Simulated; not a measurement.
**Point defect: H interstitial in WS2**

The calculation used an electronic-structure code, DFT PBE, scalar-relativistic, plane waves, PAW. Run with 420 eV cutoff, 2×2×2 k-mesh, Gaussian smearing of 0.01 eV, collinear spin.

Host crystal, relaxed:

```
W S
1.0
     1.59387    0.92022    7.47445
    -1.59387    0.92022    7.47445
     0.00000   -1.84045    7.47445
W S
1 2
Direct
  0.00068 0.00068 0.00068
  0.40407 0.40407 0.40407
  0.26395 0.26395 0.26395
```

Supercell of 48 atoms, rows in host cell vectors: 1 1 -3; 1 -3 1; -3 1 1. Atoms relax at the host's cell, keeping the symmetry that the supercell leaves at the site. The cell is small, so energies carry finite-size errors of tenths of an eV. The host's Kohn–Sham gap is 1.64 eV. Atoms are taken from and returned to the elements' standard states.

Spin-orbit coupling is left out, which matters for the bands and energies of heavy elements.

Defect: H interstitial set at (0.812, 0.844, 0.844) of the host cell. In charge 0 some atom moved by up to 1.3 Å, so the relaxed defect can differ in kind from the start. Before relaxation its nearest neighbours are 2 S at 2.81 Å, 1 S at 2.82 Å, 3 S at 2.87 Å.

```tsv
charge	E_f at the valence band top (eV)	moment (μB)	largest move (Å)	atoms near the site
0	2.13	1.00	1.30	2 S at 1.79 Å, 1 S at 2.54 Å, 1 W at 2.86 Å, 2 W at 3.29 Å, 1 S at 3.31 Å
```

Cost: 2 runs of about 2.4 core-hours in all, on Intel Xeon Processor @ 2.50GHz (Skylake/Cascade Lake) (shared hosts).